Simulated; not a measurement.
# Ga2AsP: pressure coefficient of the gap from its deformation potential

All numbers below come from an electronic-structure code, DFT PBEsol, scalar-relativistic, plane waves, PAW. Cutoff 420 eV, mesh 12×12×12 in the first runs.

The relaxed cell is R3m with a = 3.922 Å, c = 19.226 Å. An equation of state gives B0 = 76.5 GPa at V0 = 21.345 Å³/atom, and gaps on the k mesh of 1.135 eV at 20.704 Å³/atom, 0.956 eV at 21.345 Å³/atom, 0.753 eV at 21.985 Å³/atom.

**Question.** Predict dE_g/dP at zero pressure, and compare with cells relaxed under pressure.

**Answer.** A parabola in ln V through the three points has the slope a = dE_g/d ln V = -6.39 eV at V0. Since dP = −B d ln V, dE_g/dP = −a/B = 83.5 meV/GPa. Separate runs under pressure gave gaps (over the zone) of 0.764 eV at -2.00 GPa, 0.956 eV at 0.00 GPa, 1.105 eV at 2.00 GPa, a slope of 85.5 meV/GPa at zero. The two routes agree within 2.0 meV/GPa. Compression widens this gap. Pressure coefficients of semilocal functionals are as a rule better than their gaps.

Time and hardware: 18 of the runs behind this (inputs of 4 atoms) needed 21 s to 3.1 min of wall time each (median 1.8 min), on 1 to 4 threads of various Arm Neoverse and Intel Xeon processors. The hosts were shared, so the times are rough. The program was a development build.
